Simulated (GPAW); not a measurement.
The system is TiP.

```
CELL_PARAMETERS angstrom
4.23391 0.00000 0.00000
-2.11696 3.66667 0.00000
0.00000 0.00000 4.87092
ATOMIC_POSITIONS crystal
Ti 0.33333 0.66667 0.25000
Ti 0.66667 0.33333 0.75000
P 0.66667 0.33333 0.25000
P 0.33333 0.66667 0.75000
```

The cell comes from a database or a generator and needn't be the stable form of this composition.

Base run:

| Property | Result |
| --- | --- |
| Program | GPAW 26.7.0 |
| Functional | LDA |
| Potentials or basis | the program's PAW data sets (release 1.2.1) made for this functional |
| Cutoff | 450 eV |
| Basis | pw |
| k mesh | 6 × 6 × 5 |
| Occupations | fermi-dirac, width 0.05 eV |
| Spin | no spin polarisation |

Its results: band gap on the k mesh none (metal or under the smearing width); pressure -6.2 GPa.

The run is repeated on the same cell with these changes: functional from LDA to PBEsol; potentials or basis from the program's PAW data sets (release 1.2.1) made for this functional to PAW data sets generated in the run's folder for this functional. What comes out?

Band gap on the k mesh none (metal or under the smearing width); pressure -3.4 GPa.

Caveats: the cutoff is short for stress and forces, so pressures can be off by a GPa or more.

Wall time of the runs with 4 atoms in the input: LDA single point, 16 s; PBEsol single point, 17 s. They ran on one thread of Intel Xeon 6975P-C (Granite Rapids). This isn't a like-for-like benchmark. The hosts were shared, so the times are rough.
